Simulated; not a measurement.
Runs of the program on TiPd. Symmetry: Pm-3m, No. 221, cubic system. Conventional cell: a = 3.180 Å, b = 3.180 Å, c = 3.180 Å, α = 90.00°, β = 90.00°, γ = 90.00°. Pd (site symmetry m-3m) has 8 Ti at 2.75 Å as nearest neighbours. Around Ti (site symmetry m-3m) lie 8 Pd at 2.75 Å.

| task | level | U | cell | k mesh | cutoff (eV) | smearing | gap on the mesh (eV) | pressure (GPa) | relaxed volume (Å³/atom) |
| --- | --- | --- | --- | --- | --- | --- | --- | --- | --- |
| band structure | revPBE | - | as given | 8 × 8 × 8 | 254 | fermi-dirac 0.05 eV | - | 2.2 | - |
| relaxation of cell and atoms | RPBE | - | relaxed | 8 × 8 × 8 | - | fermi-dirac 0.05 eV | - | 0.0 | 16.44 |
| relaxation of cell and atoms | BLYP+D4 | - | relaxed | 8 × 8 × 8 | - | fermi-dirac 0.05 eV | - | 0.0 | 16.04 |
| band structure | r2SCAN | - | as given | 8 × 8 × 8 | 253 | fermi-dirac 0.05 eV | - | (b) | - |
| relaxation of cell and atoms | BLYP+D3(BJ) | - | relaxed | 8 × 8 × 8 | - | fermi-dirac 0.05 eV | - | 0.0 | (a) |
| density of states | RPBE+U | Pd d U = 5 eV, Ti d U = 6 eV | as given | 8 × 8 × 8 | 254 | gaussian 0.01 eV | none | 14.8 | - |
| phonons | LDA | - | as given | 6 × 6 × 6 | 268 | fermi-dirac 0.05 eV | none | - | - |
| single point | RPBE | - | as given | 8 × 8 × 8 | 254 | gaussian 0.02 eV | none | 3.3 | - |

Alike in all rows: potentials or basis all-electron LAPW, scalar-relativistic; no spin polarisation; basis error allowed 0.001 eV/atom.

Q: Fill in the values left out.

A: (a) 15.08; (b) -3.5.

Caveats: U is the effective U less J, on atomic orbitals that reach past the spheres (some runs); U without spin polarisation on a metal has little footing (some runs); the U is typed as a test and isn't derived for this compound (some runs); the k mesh is thin for a metal, which can move the energy by tens of meV per atom (some runs); a metal's response needs a denser mesh (some runs).

A k mesh can miss the band edges, and the runs leave out spin-orbit coupling on Pd.

A gap of «none» marks a metal or a gap under the smearing width.

Runs at the PBE level aren't shown here.

Timing: 8 timed runs behind this took 6.5 to 41 s of wall time each (median 17 s), on one thread of various Arm Neoverse and Intel Xeon processors. Of these: RPBE single point (2 atoms), 6.5 s; revPBE band structure (2 atoms), 8.2 s; r2SCAN band structure (2 atoms), 11 s; LDA phonon run, 26 s; BLYP+D4 cell relaxation (2 atoms), 29 s; BLYP+D3(BJ) cell relaxation (2 atoms), 41 s. Launch command: `dft run input.yaml --threads 1 --pin off --max-ram 3072MiB --backend cpu --events-out ev --progress --plain --runs-dir out`. The times give a sense of scale, and aren't a controlled comparison. The hosts were shared, so the times are rough. The program was a development build.
